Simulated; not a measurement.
**BaGe₃: competing structures**

Computed with an electronic-structure code, DFT PBE, scalar-relativistic, plane waves, PAW. All cells share a 420 eV cutoff and Γ-centred k meshes spaced at most about 0.3 Å⁻¹ (about 0.25 or finer for metals, 2π included). No spin polarisation.

The zero of energy is the elements' standard structures at the same level; no fitted shifts are applied.

These are static total energies at zero pressure. Only the structures computed here compete, so a lower one can exist.

Invented guesses and database cells were relaxed alike, and ends that match in structure were merged. ΔE counts from the first row. Coordination counts Ge atoms around Ba (those within 1.25 times the shortest such distance or 1.15 times the sum of covalent radii). The ends were matched against large subsets of the Crystallography Open Database and the Materials Project, so a missing match doesn't prove that a structure is unreported.

| # | reached from | type and space group | atoms | Å³/atom | coordination | ΔE (meV/atom) | gap on mesh (eV) | in databases |
| --- | --- | --- | --- | --- | --- | --- | --- | --- |
| 1 | a Materials Project cell | Ni3Sn (D0_19), P6_3/mmc (No. 194) | 8 | 25.9 | Ba 12 | 0 | 0.00 | Materials Project |
| 2 | a Materials Project cell | I4/mmm (No. 139) | 16 | 25.0 | Ba 12 | 66 | 0.00 | Materials Project |
| 3 | Cu3Au (L1_2) type (Pm-3m) | Cu3Au (L1_2), Pm-3m (No. 221) | 4 | 25.0 | Ba 12 | 333 | 0.00 | no match |
| 4 | TiAl3 (D0_22) type (I4/mmm) | TiAl3 (D0_22), I4/mmm (No. 139) | 4 | 25.1 | Ba 12 | 391 | 0.00 | no match |
| 5 | random cell | P6/mmm (No. 191) | 4 | 26.6 | Ba 6 | 729 | 0.00 | no match |
| 6 | Li3N type (P6/mmm) | anti-Li3N, P6/mmm (No. 191) | 4 | 40.5 | Ba 8 | 1276 | 0.00 | no match |

The lowest: Space group P6_3/mmc (No. 194), hexagonal, a = 6.927 Å, c = 4.996 Å. Around Ba lie 12 Ge at 3.49–3.51 Å; Ge has 2 Ge at 2.66 Å, 4 Ge at 2.93 Å and 4 Ba at 3.49–3.51 Å. Its energy over the elements is −0.40 eV/atom. It lies below the elements, which doesn't yet make it stable against other compounds or structures. Materials Project cells can be hypothetical, and an observed structure of this formula, if there is one, may be missing.

```
Ba Ge
1.0
     6.92667    0.00000    0.00000
    -3.46333    5.99867    0.00000
     0.00000    0.00000    4.99576
Ba Ge
2 6
Direct
  0.66667 0.33333 0.25000
  0.33333 0.66667 0.75000
  0.87200 0.74401 0.75000
  0.25599 0.12800 0.75000
  0.87200 0.12800 0.75000
  0.12800 0.25599 0.25000
  0.74401 0.87200 0.25000
  0.12800 0.87200 0.25000
```

The second: Space group I4/mmm (No. 139), tetragonal, a = 7.881 Å, c = 12.877 Å. Ba on a site of symmetry 4mm is surrounded by 12 Ge at 3.49–3.69 Å and 4 Ba at 4.06 Å; Ba on a site of symmetry -4m2 is surrounded by 12 Ge at 3.46–3.48 Å and 4 Ba at 4.06 Å; around Ge on a site of symmetry m2m lie 1 Ge at 2.52 Å, 4 Ge at 2.84 Å and 4 Ba at 3.46–3.49 Å; Ge on a site of symmetry m is surrounded by 1 Ge at 2.57 Å, 4 Ge at 2.83–2.84 Å and 4 Ba at 3.48–3.69 Å. Counting Ge atoms around Ba, the first and the second both have Ba 12. The second holds Ge–Ge pairs (shortest 2.52 Å); in the first the shortest Ge–Ge distance is 2.66 Å, near bonding range too. Cells relaxed within their symmetry can be saddle points. Some types were kept out of the candidates beforehand, so the set may lack a known form.
